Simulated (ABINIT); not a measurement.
ScAs:

```xyz
2
Lattice="0.0000 2.7320 2.7320 2.7320 0.0000 2.7320 2.7320 2.7320 0.0000" Properties=species:S:1:pos:R:3 pbc="T T T"
As    2.7320    2.7320    2.7320
Sc    0.0000    0.0000    0.0000
```

Base run:

```yaml
Program: ABINIT 10.8.3 (patched build)
Functional: PBE
Potentials_or_basis: JTH PAW PBE v2.0
Cutoff: 408 eV
k_mesh: 8 × 8 × 8
Occupations: fermi-dirac, width 0.05 eV
Spin: no spin polarisation
```

Its results: band gap on the k mesh none (metal or under the smearing width); pressure 0.9 GPa.

**Question.** After a change of settings the same cell gave: band gap on the k mesh none (metal or under the smearing width); pressure -3.3 GPa. Which change was it?
A. k mesh from 8 × 8 × 8 to 3 × 3 × 3
B. functional from PBE to SOGGA
C. functional from PBE to BP86; spin from no spin polarisation to spin-orbit coupling, no magnetisation
D. k mesh from 8 × 8 × 8 to 6 × 6 × 6

**Answer.** B.

SOGGA binds more tightly than PBE, so the same cell stands under less pressure.

Caveats: the PAW data sets were made with another functional, which shifts forces and pressure a little (some runs).

Time and hardware: 9 timed runs behind this (inputs of 2 atoms) needed 6.6 s to 5 min of wall time each (median 88 s), on one thread of Arm Neoverse V1 or Intel Xeon Platinum 8259CL (Skylake/Cascade Lake). The hosts were shared with other jobs.
